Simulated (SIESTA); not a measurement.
**SiO2 under changes of volume**

One of the cells (12.625 Å³/atom); the others are scaled copies at fixed shape and fractional positions:

```
Si O
1.0
     4.91497    0.00000    0.00000
    -2.45748    4.25649    0.00000
     0.00000    0.00000    5.43130
Si O
3 6
Cartesian
  2.3047 0.0000 1.8104
  -1.1523 1.9959 3.6209
  1.3051 2.2606 0.0000
  2.7648 2.4969 4.7892
  3.2374 0.6137 2.9788
  1.3702 1.1459 1.1683
  -1.0873 3.1105 2.4525
  0.7800 3.6428 0.6421
  0.3073 1.7596 4.2630
```

The cell comes from a database or a generator and needn't be the stable form of this composition.

```yaml
Program: SIESTA 5.4.2
Functional: PBEsol
Potentials_or_basis: PseudoDojo 0.4 standard (PBEsol files)
Basis: DZP (energy shift 0.003 Ry)
Grid_cutoff: 800 Ry
Energy_shift: 0.003 Ry
k_mesh: 4 × 4 × 4
Occupations: fermi-dirac, width 0.05 eV
Spin: no spin polarisation
```

| volume (Å³/atom) | energy over the lowest point (meV/atom) | pressure (GPa) | gap on the mesh (eV) | largest force (eV/Å) |
| --- | --- | --- | --- | --- |
| 11.868 | 55.82 | 18.1 | 6.43 | 1.308 |
| 12.120 | 31.38 | 13.1 | 6.27 | 1.029 |
| 12.373 | ? | ? | ? | ? |
| 12.625 | 4.15 | 4.5 | 5.96 | 0.541 |
| 12.878 | 0.00 | 0.8 | 5.79 | 0.329 |
| 13.130 | 1.37 | -2.5 | 5.62 | 0.146 |
| 13.383 | 7.80 | -5.6 | 5.45 | 0.116 |

**Question.** What does the run at 12.373 Å³/atom give?

**Answer.** Energy over the lowest point 14.39 meV/atom; pressure 8.6 GPa; gap on the mesh 6.12 eV; largest force 0.775 eV/Å.

Worked out: A Birch-Murnaghan fit of order 3 (a polynomial in V^(-2/3)) to the other rows has its minimum at 12.94 Å³/atom with B0 = V·E''(V) = 175 GPa and B' = 4.1 at fixed shape and positions, which overstates the stiffness. It gives 14.36 meV/atom at 12.373 Å³/atom, against the run's 14.39, and -dE/dV = 8.6 GPa, against 8.6. A parabola through the other rows of the gap, of slope -7.82 eV per unit of ln V there, gives 6.12 eV, against the run's 6.12.

Energies are extrapolated to zero smearing.

Caveats: the basis of atomic orbitals isn't converged, which shifts pressures, moduli and gaps; forces of over 1 eV/Å show positions far from the minimum, so gaps and moduli don't describe the material at rest (some runs).

A mesh can miss the band edges.

Time and hardware: 7 timed runs behind this (PBEsol single point; inputs of 9 atoms) took 77 to 94 s of wall time each (median 87 s), on one thread of Arm Neoverse V2. Launch command of the longest: `siesta < SiO2.fdf > SiO2.out 2>&1`. The hosts were shared with other jobs.
